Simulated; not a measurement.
## What DFT gives for LiBO2

```
Li B O
1.0
     0.00000    4.23736    0.00000
     4.23736    0.00000    0.00000
     2.11868    2.11868   -3.28761
Li B O
2 2 4
Direct
  0.50000 0.50000 0.00000
  0.25000 0.75000 0.50000
  0.00000 0.00000 0.00000
  0.75000 0.25000 0.50000
  0.37500 0.28240 0.75000
  0.71760 0.12500 0.25000
  0.87500 0.96760 0.75000
  0.03240 0.62500 0.25000
```

The numbers come from plane-wave PAW DFT: PBE, no spin polarisation, 420 eV, 8×8×8 Γ-centred k points, fermi-dirac occupations (width 0.1 eV). Nothing was relaxed.

**Question.** What is the formation energy?

**Answer.** -2.38 eV an atom against the elements' usual phases (free molecules for gases, crystals otherwise, with no correction for O₂ or N₂), so it is bound against them; other compounds may still compete. Relaxing would lower it.

**Question.** Which atom feels the largest force, and which way?

**Answer.** The largest is on O5 (and as large on other atoms): 0.07 eV/Å, components (-0.07, 0.00, 0.00). It makes 64° with the line to a nearest neighbour, B3 at 1.50 Å.

**Question.** Is there a gap, and of what kind?

**Answer.** The gap is 7.36 eV, indirect (the least direct gap found is 7.50 eV). A semilocal functional usually gives too small a gap.

**Question.** What does the stress say?

**Answer.** The pressure is -1.6 GPa (compression positive), so with the atoms held at these fractions the cell would first shrink. The principal stresses -2.1, -2.1, -0.7 GPa differ, so its shape would change too.

Origin: a database entry at a rescaled volume.

Timing: the run behind this (8 atoms in its input) took 71 s of wall time on one thread (processor not recorded). The program was a development build.
